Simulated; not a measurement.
## SrCd under changes of volume

One of the cells (32.072 Å³/atom); the others are scaled copies at fixed shape and fractional positions:

```
Cd Sr
1.0
     4.00300    0.00000    0.00000
     0.00000    4.00300    0.00000
     0.00000    0.00000    4.00300
Cd Sr
1 1
Direct
  0.00000 0.00000 0.00000
  0.50000 0.50000 0.50000
```

```yaml
Program: an electronic-structure code
Functional: PBE
Potentials_or_basis: all-electron LAPW, scalar-relativistic
Cutoff: 148 eV (chosen from the basis error)
Basis_error_allowed: 0.0005 eV/atom
k_mesh: 7 × 7 × 7
Occupations: fermi-dirac, width 0.05 eV
Spin: no spin polarisation
```

| volume (Å³/atom) | energy over the lowest point (meV/atom) | pressure (GPa) |
| --- | --- | --- |
| 30.148 | 40.80 | 3.8 |
| 30.789 | 27.21 | 3.0 |
| 31.431 | ? | ? |
| 32.072 | 8.98 | 1.6 |
| 32.713 | 3.78 | 1.0 |
| 33.355 | 0.86 | 0.5 |
| 33.996 | 0.00 | 0.0 |

Problem. What does the run at 31.431 Å³/atom give?

Solution. Energy over the lowest point 16.70 meV/atom; pressure 2.2 GPa.

Worked out: A Birch-Murnaghan fit of order 3 (a polynomial in V^(-2/3)) to the other rows has its minimum at 33.96 Å³/atom with B0 = V·E''(V) = 25 GPa and B' = 4.3. It gives 16.69 meV/atom at 31.431 Å³/atom, against the run's 16.70, and -dE/dV = 2.3 GPa, against 2.2.

Energies are extrapolated to zero smearing.

Cost: 5 timed runs behind this (PBE single point; inputs of 2 atoms) took 5.9 to 6.4 s of wall time each (median 6 s), on one thread of Arm Neoverse V2. Launch command: `dft run input.yaml --threads 1 --pin off --max-ram 3072MiB --backend cpu --events-out ev --progress --plain --runs-dir out`. The hosts were shared, and the program was a development build.
